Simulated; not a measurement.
An input for SiNi2O4

We look at SiNi2O4: a measured crystal structure (space group Fd-3m), with 14 atoms per cell. Source: COD entry 9000728; it may be a high-temperature, high-pressure or metastable form.

These are results of DFT, PBE+U, PAW, plane waves, scalar-relativistic, not measurements.

```yaml
crystal:
  lattice:
    - [0.0, 4.0221, 4.0221]
    - [4.0221, 0.0, 4.0221]
    - [4.0221, 4.0221, 0.0]
  atoms:
    - { symbol: Ni, position: [0.125, 0.125, 0.125], spin: 2.0 }
    - { symbol: Ni, position: [0.625, 0.125, 0.125], spin: 2.0 }
    - { symbol: Ni, position: [0.125, 0.125, 0.625], spin: 2.0 }
    - { symbol: Ni, position: [0.125, 0.625, 0.125], spin: 2.0 }
    - { symbol: Si, position: [0.75, 0.75, 0.75] }
    - { symbol: Si, position: [0.5, 0.5, 0.5] }
    - { symbol: O, position: [0.8689, 0.8689, 0.8689] }
    - { symbol: O, position: [0.8567, 0.3811, 0.3811] }
    - { symbol: O, position: [0.8689, 0.8689, 0.3933] }
    - { symbol: O, position: [0.3811, 0.8567, 0.3811] }
    - { symbol: O, position: [0.3933, 0.8689, 0.8689] }
    - { symbol: O, position: [0.3811, 0.3811, 0.3811] }
    - { symbol: O, position: [0.8689, 0.3933, 0.8689] }
    - { symbol: O, position: [0.3811, 0.3811, 0.8567] }
magnetization:
  spin_polarized: true
hamiltonian:
  xc: pbe
  pseudopotentials: { kind: paw }
  hubbard: { sites: [{ species: Ni, l: d, u_eff: 5.4 }] }
basis:
  ecutwfc: 420
kpoints:
  mp_grid: { grid: [3, 3, 3] }
scf:
  occupations: { method: fermi_dirac, width: 0.02 }
  lower_state_search: "off"
  mixing: { betta: 0.3 }
output:
  forces: true
  stress: true
```

A semilocal functional without U tends to delocalise d and f electrons, and can give a metal where the real compound is an insulator. Gaps of semilocal functionals run low against measured ones. Only one magnetic start was run, with no search, so the state need not be the lowest.

Command:
```sh
dft run input.yaml --threads 2 --pin off --max-ram 5120MiB --backend cpu --events-out ev --progress --plain --runs-dir out
```

Machine: 2 threads of Arm Neoverse V1 (shared host).

Task: Does the program run this input?

Result: No, it refuses it: YAML parse error: error: line 34 column 13: unknown field `betta`, expected one of algorithm, preconditioner, beta, beta_mag, beta_mag_transverse, tau, ndim, q_tf, eps_inf, rho_ref, vacuum_switching, restart, globalisation, spin_hold, negative_modes [...]

Task: What has to change?

Result: The fault: misspelt key scf.mixing.betta. The key is scf.mixing.beta. Without it the same cell converges in 13 iterations, ferromagnetic, site moments Ni1 1.69, Ni2 1.69, Ni3 1.69, Ni4 1.69 μB, total 8.00 μB per cell, a gap of 3.18 eV on the k-mesh.
